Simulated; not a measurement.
Cu₃Sn: rigid cleavage

Theory: DFT PBE, scalar-relativistic, plane waves, PAW. Settings: plane waves to 420 eV, k-mesh 7×9×4 (Γ-centred), Gaussian smearing 0.15 eV. No spin polarisation. Energies are free energies at this smearing, counted from the undisturbed cell; pressure is positive in compression.

Zero of the scan (relaxed at this level; with this scan's settings it stands at -0.1 GPa; it needn't be the usual structure):

```
Cu Sn
1.0
     2.78057   -4.81609    0.00000
     0.00000    0.00000   -4.36653
     8.34172    4.81609    0.00000
Cu Sn
12 4
Cartesian
  7.5553 2.8621 -1.0916
  4.7747 -1.9540 -1.0916
  7.5553 4.3620 -3.2749
  4.7747 -0.4541 -3.2749
  3.4757 -2.7039 -3.2749
  6.2563 2.1122 -3.2749
  9.0369 0.2959 -1.0916
  3.4757 0.2959 -1.0916
  2.1767 -1.9540 -1.0916
  4.9573 2.8621 -1.0916
  2.1767 -0.4541 -3.2749
  7.7379 -0.4541 -3.2749
  9.0369 2.0067 -3.2749
  3.4757 2.0067 -3.2749
  0.6951 0.4013 -1.0916
  6.2563 0.4013 -1.0916
```

The cut lies on the cell's a–b face, a (1 0 0) plane (indices in the standard cell, whose axes needn't be the Cartesian ones shown) of area 24.28 Å², between layers 1.61 Å apart. Vector c is lengthened by d along the normal with the atoms' Cartesian places fixed: one unrelaxed cut a cell. The cell is metallic on the mesh throughout.

| d (Å) | energy (J/m²) |
| --- | --- |
| 0.00 | 0.00 |
| 0.50 | 0.39 |
| 1.00 | 0.95 |
| 2.00 | 1.51 |
| 3.00 | 1.64 |
| 6.00 | 1.68 |

(1) Predict the traction dE/dd (GPa) at each point.

Answers

(1)
```csv
d (Å),traction dE/dd (GPa)
0.00,-0.5
0.50,11.8
1.00,9.6
2.00,2.6
3.00,0.5
6.00,0.0
```

Cost: 6 runs of about 21 core-minutes in all, on Arm Neoverse V2 (shared hosts).